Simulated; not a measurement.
# Varying the input for FeCo

The reference input for the program (plane-wave DFT with PAW):

```yaml
crystal:
  lattice:
    - [2.8390261, 0.0, 0.0]
    - [0.0, 2.8390261, 0.0]
    - [0.0, 0.0, 2.8390261]
  atoms:
    - { symbol: Fe, position: [0.0, 0.0, 0.0], spin: 4.0 }
    - { symbol: Co, position: [0.5, 0.5, 0.5], spin: 3.0 }
basis:
  ecutwfc: 420
kpoints:
  mp_grid: { grid: [6, 6, 6] }
hamiltonian:
  xc: pbe
scf:
  occupations: { method: gaussian, width: 0.1 }
  lower_state_search: "off"
output:
  forces: true
  stress: true
  eigenvalues: true
  populations: true
magnetization:
  spin_polarized: true
```

Command:

```bash
dft run input.yaml --threads 1 --pin off --max-ram 1331MiB --backend cpu --events-out ev --progress --plain --runs-dir out
```

The run converges in 14 SCF iterations on 20 irreducible k-points: pressure 2.62 GPa, no gap, cell moment 4.69 μB.

These settings were drawn at random to show what each does; none of the numbers is a converged property of the crystal. Each trial's input is given as a difference from the reference's; energies are extrapolated to zero smearing where there is one, and pressure is positive in compression.

Problem. Trial 1 (one atom moved):

```diff
 crystal:
   atoms:
-    - { symbol: Fe, position: [0.0, 0.0, 0.0], spin: 4.0 }
-    - { symbol: Co, position: [0.5, 0.5, 0.5], spin: 3.0 }
+    - { symbol: Fe, position: [0.0, 0.0, 0.0], spin: 3.16 }
+    - { symbol: Co, position: [0.570446693, 0.5, 0.5], spin: 2.07 }
 basis:
-  ecutwfc: 420
+  ecutwfc: 240
+  ecutrho_ratio: 12
 kpoints:
-  mp_grid: { grid: [6, 6, 6] }
+  mp_grid: { grid: [2, 2, 2] }
 hamiltonian:
-  xc: pbe
+  xc: lda
 scf:
-  occupations: { method: gaussian, width: 0.1 }
+  occupations: { method: cold, width: 0.025 }
+relax:
+  adjacent_minimum: "off"
+  f_tol: 0.008
+  max_steps: 5
```

What happens?

Solution. It warns that the cutoff lies under the recommended one, 420 eV for these potentials; that the SCF threshold is loose for the stress. The run stops unconverged after 92 SCF iterations:

```text
Error: geometry relaxation did not converge after 5 steps: max|allowed force component| = 1.52e-1 eV/Å (threshold 8.0e-3). Raise `relax.max_steps` over both its present limit and 5, loosen `relax.f_tol`, or start from a geometry closer to equilibrium. Where this run's directory can be resumed (`checkpoint.write`), a resume goes on for up to `relax.max_steps` more
```

Next try, with these keys changed back:

```diff
 crystal:
   atoms:
-    - { symbol: Co, position: [0.570446693, 0.5, 0.5], spin: 2.07 }
+    - { symbol: Co, position: [0.5, 0.5, 0.5], spin: 2.07 }
```

The relaxation ends after 1 step and 33 SCF iterations, 0.00 meV per atom in free energy under its start, at 11.44 Å³/atom: pressure 7.84 GPa (unreliable at so low a cutoff), no gap, cell moment 6.25 μB. It warns that the cutoff lies under the recommended one, 420 eV for these potentials; that the SCF threshold is loose for the stress.

Problem. Trial 2:

```diff
 crystal:
   atoms:
-    - { symbol: Fe, position: [0.0, 0.0, 0.0], spin: 4.0 }
-    - { symbol: Co, position: [0.5, 0.5, 0.5], spin: 3.0 }
+    - { symbol: Fe, position: [0.0, 0.0, 0.0], spin: 3.16 }
+    - { symbol: Co, position: [0.5, 0.5, 0.5], spin: 2.07 }
 kpoints:
-  mp_grid: { grid: [6, 6, 6] }
+  mp_grid: { kspacing: 0.98 }
 hamiltonian:
-  xc: pbe
+  xc: pbesol
 scf:
-  occupations: { method: gaussian, width: 0.1 }
+  occupations: { method: gaussian, width: 0.25 }
+  max_iter: 60
```

What does the program give?

Solution. The run converges in 18 SCF iterations on 4 irreducible k-points: pressure -10.38 GPa, no gap, cell moment 4.41 μB.

Problem. Trial 3:

```diff
 crystal:
   atoms:
-    - { symbol: Fe, position: [0.0, 0.0, 0.0], spin: 4.0 }
-    - { symbol: Co, position: [0.5, 0.5, 0.5], spin: 3.0 }
+    - { symbol: Fe, position: [0.0, 0.0, 0.0], spin: 3.16 }
+    - { symbol: Co, position: [0.5, 0.5, 0.5], spin: 2.07 }
 hamiltonian:
-  xc: pbe
+  xc: pw91
 scf:
+  max_iter: 76
```

What happens?

Solution. The program refuses the input:

```text
Error: YAML parse error: error: line 14 column 7: hamiltonian.xc: unknown variant `pw91`, expected one of `lda`, `lda-pw`, `pw92`, `pbe`, `pbesol`, `rpbe`, `revpbe`, `blyp`, `pbe0`, `revpbe0`, `b3lyp`, `b3lyp5`, `hse06`, `wpbeh`, `hiss`, `lc_wpbe`, `cam_b3lyp`, `hf`, `r2scan` …
```

Problem. Trial 4:

```diff
 crystal:
   atoms:
-    - { symbol: Fe, position: [0.0, 0.0, 0.0], spin: 4.0 }
-    - { symbol: Co, position: [0.5, 0.5, 0.5], spin: 3.0 }
+    - { symbol: Fe, position: [0.0, 0.0, 0.0], spin: 3.16 }
+    - { symbol: Co, position: [0.5, 0.5, 0.5], spin: 2.07 }
 basis:
-  ecutwfc: 420
+  ecutwfc: 600
 kpoints:
-  mp_grid: { grid: [6, 6, 6] }
+  mp_grid: { kspacing: 1.3 }
 scf:
-  lower_state_search: "off"
+  self_checks: high
 output:
-  forces: true
+  forces: false
```

What happens?

Solution. The run converges in 27 SCF iterations on 4 irreducible k-points: energy 917 meV per atom above the reference, pressure 25.08 GPa, no gap, cell moment 6.25 μB.

Problem. Trial 5:

```diff
 crystal:
   atoms:
-    - { symbol: Fe, position: [0.0, 0.0, 0.0], spin: 4.0 }
-    - { symbol: Co, position: [0.5, 0.5, 0.5], spin: 3.0 }
+    - { symbol: Fe, position: [0.0, 0.0, 0.0], spin: 3.16 }
+    - { symbol: Co, position: [0.5, 0.5, 0.5], spin: 2.07 }
 hamiltonian:
+  hubbard: { sites: [{ species: Fe, l: d, u_eff: 4.5 }] }
```

How does this run end?

Solution. The run converges in 18 SCF iterations on 20 irreducible k-points: pressure 9.99 GPa, no gap, cell moment 4.86 μB. It warns that the count of filled bands differs between k-points. Under a U the state reached may not be the lowest.

Problem. Trial 6:

```diff
 crystal:
   atoms:
-    - { symbol: Fe, position: [0.0, 0.0, 0.0], spin: 4.0 }
-    - { symbol: Co, position: [0.5, 0.5, 0.5], spin: 3.0 }
+    - { symbol: Fe, position: [0.0, 0.0, 0.0], spin: 3.16 }
+    - { symbol: Co, position: [0.5, 0.5, 0.5], spin: 2.07 }
 basis:
+  precision: f64
-kpoints:
-  mp_grid: { grid: [6, 6, 6] }
+kpoints: {}
 hamiltonian:
-  xc: pbe
+  xc: blyp
 scf:
-  occupations: { method: gaussian, width: 0.1 }
+  occupations: { method: tetrahedron }
+  max_iter: 98
```

What does the program give?

Solution. The program refuses the input:

```text
Error: YAML parse error: error: line 12 column 10: kpoints: type `mp_grid` (a Monkhorst-Pack mesh) or `list` (k-points with their weights)
```

Next try, with these keys changed back:

```diff
-kpoints: {}
+kpoints:
+  mp_grid: { grid: [6, 6, 6] }
```

The run converges in 16 SCF iterations on 20 irreducible k-points: pressure 8.11 GPa, no gap, cell moment 4.33 μB. It warns that the printed bands weren't solved further after the SCF; that the state wasn't tested for a lower one; that forces and stress under tetrahedra may miss the energy's slope.

Problem. Trial 7:

```diff
 crystal:
   atoms:
-    - { symbol: Fe, position: [0.0, 0.0, 0.0], spin: 4.0 }
-    - { symbol: Co, position: [0.5, 0.5, 0.5], spin: 3.0 }
+    - { symbol: Fe, position: [0.0, 0.0, 0.0], spin: 3.16 }
+    - { symbol: Co, position: [0.5, 0.5, 0.5], spin: 2.07 }
 basis:
-  ecutwfc: 420
+  ecutwfc: 260
+  precision: f64
 kpoints:
-  mp_grid: { grid: [6, 6, 6] }
+  mp_grid: { grid: [4, 4, 4] }
 scf:
+  max_iter: 100
```

How does this run end?

Solution. The run converges in 17 SCF iterations on 10 irreducible k-points: energy 2.47 eV per atom above the reference, pressure 14.38 GPa, no gap, cell moment 4.93 μB. It warns that the cutoff lies under the recommended one, 420 eV for these potentials.

Problem. Trial 8:

```diff
 crystal:
   atoms:
-    - { symbol: Fe, position: [0.0, 0.0, 0.0], spin: 4.0 }
-    - { symbol: Co, position: [0.5, 0.5, 0.5], spin: 3.0 }
+    - { symbol: Fe, position: [0.0, 0.0, 0.0], spin: 3.16 }
+    - { symbol: Co, position: [0.5, 0.5, 0.5], spin: 2.07 }
 output:
-  eigenvalues: true
+  eigenvalues: false
```

What happens?

Solution. The run converges in 18 SCF iterations on 20 irreducible k-points: the reference's energy to 0.01 meV per atom, pressure 2.62 GPa, cell moment 4.69 μB.

Problem. Trial 9:

```diff
 crystal:
   atoms:
-    - { symbol: Fe, position: [0.0, 0.0, 0.0], spin: 4.0 }
-    - { symbol: Co, position: [0.5, 0.5, 0.5], spin: 3.0 }
+    - { symbol: Fe, position: [0.0, 0.0, 0.0], spin: 3.16 }
+    - { symbol: Co, position: [0.5, 0.5, 0.5], spin: 2.07 }
 basis:
-  ecutwfc: 420
+  ecutwfc: "30 Ry"
+  xc_grid: 9
 scf:
+  max_iter: 85
```

How does this run end?

Solution. The run converges in 18 SCF iterations on 20 irreducible k-points: energy 0.58 meV per atom above the reference, pressure 2.63 GPa, no gap, cell moment 4.69 μB. It warns that the cutoff lies under the recommended one, 420 eV for these potentials.

Problem. Trial 10:

```diff
 crystal:
   atoms:
-    - { symbol: Fe, position: [0.0, 0.0, 0.0], spin: 4.0 }
-    - { symbol: Co, position: [0.5, 0.5, 0.5], spin: 3.0 }
+    - { symbol: Fe, position: [0.0, 0.0, 0.0], spin: 3.16 }
+    - { symbol: Co, position: [0.5, 0.5, 0.5], spin: 2.07 }
 kpoints:
-  mp_grid: { grid: [6, 6, 6] }
+  mp_grid: { grid: [2, 6, 4] }
```

How does this run end?

Solution. The run converges in 26 SCF iterations on 24 irreducible k-points: energy 297 meV per atom above the reference, pressure 9.82 GPa, no gap, cell moment 5.05 μB. It warns that the mesh lowers the symmetry.

Timing: 11 of the runs behind this (inputs of 2 atoms; 1 unconverged or failed) lasted 2.2 to 10 s of wall time each (median 5.1 s), on one thread (processor not recorded). Of these: PBEsol single point, 2.2 s; LDA relaxation, 3.3 s; BLYP single point, 4.9 s; PBE single point (6 runs), 2.5 to 10 s each; PBE+U single point, 9 s. Each time covers all that its run computed. The program was a development build.
